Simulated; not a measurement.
# ZnAg2SnS4: the band gap up the ladder of functionals

The task here is to estimate one member of a computed series from the others.

Program: an electronic-structure code. PAW datasets, plane waves. Computed at 0 K without zero-point motion; spin polarisation is off.

**The system as given**

The cell was relaxed beforehand with r2SCAN.

It is tetragonal, I-42m (No. 121); a = 5.484 Å, c = 12.188 Å in the conventional setting, 22.91 Å³ an atom. Near Zn stand 4 S at 2.35 Å; near Ag stand 4 S at 2.55 Å; near Sn stand 4 S at 2.43 Å; near S stand 1 Zn at 2.35 Å and 1 Sn at 2.43 Å and 2 Ag at 2.55 Å.

The structure in full:

```
Zn Ag Sn S
1.0
    -2.74223    2.74223    6.09389
     2.74223   -2.74223    6.09389
     2.74223    2.74223   -6.09389
Zn Ag Sn S
1 2 1 4
Direct
  0.00000 0.00000 0.00000
  0.75000 0.25000 0.50000
  0.25000 0.75000 0.50000
  0.50000 0.50000 0.00000
  0.64120 0.12962 0.00000
  0.12962 0.64120 0.00000
  0.35880 0.35880 0.48842
  0.87038 0.87038 0.51158
```

Set-up of the first run:

File input.yaml:

```yaml
crystal:
  lattice:
    - [-2.7422250405, 2.7422250405, 6.0938931806]
    - [2.7422250405, -2.7422250405, 6.0938931806]
    - [2.7422250405, 2.7422250405, -6.0938931806]
  atoms:
    - { symbol: Zn, position: [0.0, 0.0, 0.0] }
    - { symbol: Ag, position: [0.75, 0.25, 0.5] }
    - { symbol: Ag, position: [0.25, 0.75, 0.5] }
    - { symbol: Sn, position: [0.5, 0.5, 0.0] }
    - { symbol: S, position: [0.6411996512, 0.1296204221, 0.0] }
    - { symbol: S, position: [0.1296204221, 0.6411996512, 0.0] }
    - { symbol: S, position: [0.3588003488, 0.3588003488, 0.4884207709] }
    - { symbol: S, position: [0.8703795779, 0.8703795779, 0.5115792291] }
kpoints:
  mp_grid: { grid: [6, 6, 6] }
  band_path:
    path:
      - [[0.0, 0.0, 0.0], [-1.737625999966e-17, 1.737625999966e-17, 0.5], [0.25, 0.25, 0.25], [-1.544648552878e-17, 0.5, 1.544648552878e-17], [0.0, 0.0, 0.0], [0.5, 0.5, -0.5], [0.3006240071381, 0.6993759928619, -0.3006240071381]]
      - [[-0.3006240071381, 0.3006240071381, 0.3006240071381], [0.0, 0.0, 0.0]]
      - [[-1.737625999966e-17, 1.737625999966e-17, 0.5], [-0.1012480142762, 0.1012480142762, 0.5]]
      - [[0.5, 0.5, -0.1012480142762], [0.5, 0.5, -0.5]]
    npoints: 10
hamiltonian:
  xc: pbe
scf:
  occupations: { method: fermi_dirac, width: 0.02 }
  n_extra_bands: 6
output:
  forces: true
  stress: true
  eigenvalues: true
  write_density: true
  write_potential: true
  elf: true
  volumetric_format: npy
```

Started as:

```
$ dft run input.yaml --threads 4 --pin off --max-ram 5529MiB --backend cpu --events-out ev --progress --plain --runs-dir out
```

Steps of the session up to this table: Band structure with PBE; r2SCAN; HSE06 at the same geometry; PBE+SOC at the same geometry; PBE0 at the same geometry.

One table of the session follows, with a row left open; its other results are not shown here.

| level | gap (eV) |
| --- | --- |
| PBE | 0.30 |
| r2SCAN | ? |
| HSE06 | 1.34 |
| PBE+SOC | 0.28 |
| PBE0 | 1.99 |

Q: Estimate the row for r2SCAN from the others.

The run gave: gap (eV): 0.67. In the column «gap (eV)» it lies between PBE (0.30) and HSE06 (1.34).

Meshes: PBE 6×6×6, r2SCAN 6×6×6, HSE06 4×4×4, PBE+SOC 6×6×6, PBE0 4×4×4

What this shows: The gap runs from 0.28 eV (PBE+SOC) to 1.99 eV (PBE0). Against HSE06, PBE is short by 1.04 eV, at 23 % of it, and r2SCAN 50 %. PBE0 lies 0.65 eV above HSE06, which differs from it by screening the long-range exchange.

Caveats from the session: Warnings in the runs' records: stress exchange threshold loose, stress scf threshold loose.

Cost: 5 timed runs behind this (inputs of 8 atoms) needed 21 s to 4 min of wall time each (median 1.7 min), on 4 threads of Arm Neoverse V1. For example: PBE band structure, 21 s; r2SCAN single point, 22 s; HSE06 single point, 3.7 min; PBE0 single point, 4 min. The times give a sense of scale, and aren't a controlled comparison. The hosts were shared with other jobs. The program was a development build.
